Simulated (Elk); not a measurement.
Crystal: MgS (Niningerite).

```
S Mg
1.0
     0.00000    2.60165    2.60165
     2.60165    0.00000    2.60165
     2.60165    2.60165    0.00000
S Mg
1 1
Direct
  0.50000 0.50000 0.50000
  0.00000 0.00000 0.00000
```

Base run:

```yaml
Program: Elk 11.2.3 (patched build)
Functional: PBEsol
Potentials_or_basis: APW+lo
rgkmax: 8
k_mesh: 9 × 9 × 9
Occupations: fermi-dirac, width 0.05 eV
Spin: no spin polarisation
```

Its results: band gap on the k mesh 2.84 eV, indirect (least direct gap 3.60 eV).

Task: After a change of settings the same cell gave: band gap on the k mesh 2.92 eV, indirect (least direct gap 3.72 eV). Which change was it?
A. functional from PBEsol to LDA
B. functional from PBEsol to TB-mBJ
C. functional from PBEsol to PBE

Result: C.

Caveats: the mesh misses the band edges, which the band path finds closer together.

Timing: 4 timed runs behind this (inputs of 2 atoms) took 8.6 to 32 s of wall time each, on 4 threads of Intel Xeon Platinum 8259CL (Skylake/Cascade Lake). The hosts were shared with other jobs.
